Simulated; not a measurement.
Computed properties of SrSi2

```
Sr Si
1.0
    -2.21900    2.21900    6.91500
     2.21900   -2.21900    6.91500
     2.21900    2.21900   -6.91500
Sr Si
2 4
Direct
  0.00000 0.00000 0.00000
  0.75000 0.25000 0.50000
  0.41400 0.41400 0.00000
  0.16400 0.66400 0.50000
  0.33600 0.83600 0.50000
  0.58600 0.58600 0.00000
```

Atom numbers follow the list: Sr1, Sr2, Si3, Si4, Si5, Si6.

The cell is COD entry 1527358, as deposited and not checked against the literature; nothing was relaxed.

Methods: DFT, PBE, all-electron LAPW, scalar-relativistic; DFT, PBE, PAW with the program's default frozen-core files, scalar-relativistic.

For LAPW: a Γ-centred 11×11×11 k mesh, Fermi–Dirac smearing of 0.08 eV, basis error target 1 meV/atom, no spin polarisation. PAW takes a cutoff of 420 eV at this cell. The runs share mesh, smearing and spin set-up. Values come from LAPW unless marked.

```
Largest force                                                                                                          : 0.00717 Ha/bohr on Si3
Stress xx, yy, zz (compression positive)                                                                               : 0.98, 0.98, -0.55 GPa
Löwdin charges (with 0.83 e of the cell spilling out of the atomic basis, so their sizes and signs hang on that basis) : Sr1 1.70, Si3 -0.64 e
Band gap                                                                                                               : none: bands cross the Fermi level, a metal
Volume per atom                                                                                                        : 22.70 Å³
```

Task: Predict this quantity. Bader charges (from the PAW run).

Result: Sr1 +1.27, Si3 -0.64 e.

Task: Predict this quantity. Density of states at the Fermi level (0.2 eV bin).

Result: 1.93 states/eV per cell.

Task: Give the computed value. Pressure at this cell.

Result: 0.47 GPa.

Time and hardware: of two timed runs behind this (inputs of 6 atoms), the shorter needed 46 s of wall time and the longer 1.8 min, on 2 threads of Arm Neoverse V2. Launch command: `dft run input.yaml --threads 2 --pin off --max-ram 6144MiB --backend cpu --events-out ev --progress --plain --runs-dir out`. The hosts were shared, so the times are rough. The program was a development build.
